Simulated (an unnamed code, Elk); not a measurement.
## Core levels of ScS

```
Sc S
1.0
     0.00000    2.58300    2.58300
     2.58300    0.00000    2.58300
     2.58300    2.58300    0.00000
Sc S
1 1
Direct
  0.50000 0.50000 0.50000
  0.00000 0.00000 0.00000
```

Atom numbers follow the list: Sc1, S2.

The cell is COD entry 1539525, as deposited and not checked against the literature; nothing was relaxed.

Spin polarisation is left out, and whether a magnetic state lies lower isn't shown here.

The calculation used Elk 11.2.3 with local patches, DFT, PBE, all-electron APW+lo, Dirac cores, scalar-relativistic bands.

Settings: a Γ-centred 8×8×8 k mesh, Fermi–Dirac smearing of 0.0272 eV, R·Kmax = 8 on the mean sphere radius, lmax = 10, no spin polarisation; Elk's stock basis has no local orbital for empty d or f shells, so empty levels can lie too high; the unnamed code's LAPW agrees with Elk's plain run of this crystal in finding no gap (where the two part, Elk's levels and gaps are left out).

Levels are Kohn–Sham eigenvalues in eV below the Fermi level. Cores are solved by the Dirac equation on point nuclei, without Breit or QED terms; the bands are scalar-relativistic. These are initial-state values: measured binding energies are usually larger (except deep s levels of the heaviest atoms), while splittings and shifts carry over better.

Sc1 (sphere radius 2.34 bohr, 19.13 e inside): 1s 4391.8, 2s 469.44, 2p1/2 386.47, 2p3/2 381.83
S2 (sphere radius 2.15 bohr, 14.53 e inside): 1s 2400.8, 2s 207.04, 2p1/2 152.66, 2p3/2 151.39

Question: What are the spin–orbit splittings of the core shells of S2?

Answer: 2p 1.3 eV.

Shifts from these values (positive: deeper below the Fermi level) under changes of the run:

```
               change  Sc1 1s (eV)  Sc1 2p3/2 (eV)  S2 1s (eV)  S2 2p3/2 (eV)
       functional LDA            ?           -0.47       -8.93          -0.20
      functional AM05            ?           -0.51       -7.93          -0.18
volume scaled by 1.03        +0.13           +0.12       +0.01           0.00
```

Question: Fill in "Sc1 1s (eV)" for the row "functional AM05".

Answer: -11.16.

Question: Fill in "Sc1 1s (eV)" for the row "functional LDA".

Answer: -12.34.

Wall time of the runs with 2 atoms in the input: unnamed code, 19 s. They ran on one thread of Arm Neoverse N1 (where recorded). Each time covers all that its run computed. Some hosts were shared with other jobs. The unnamed code was a development build.
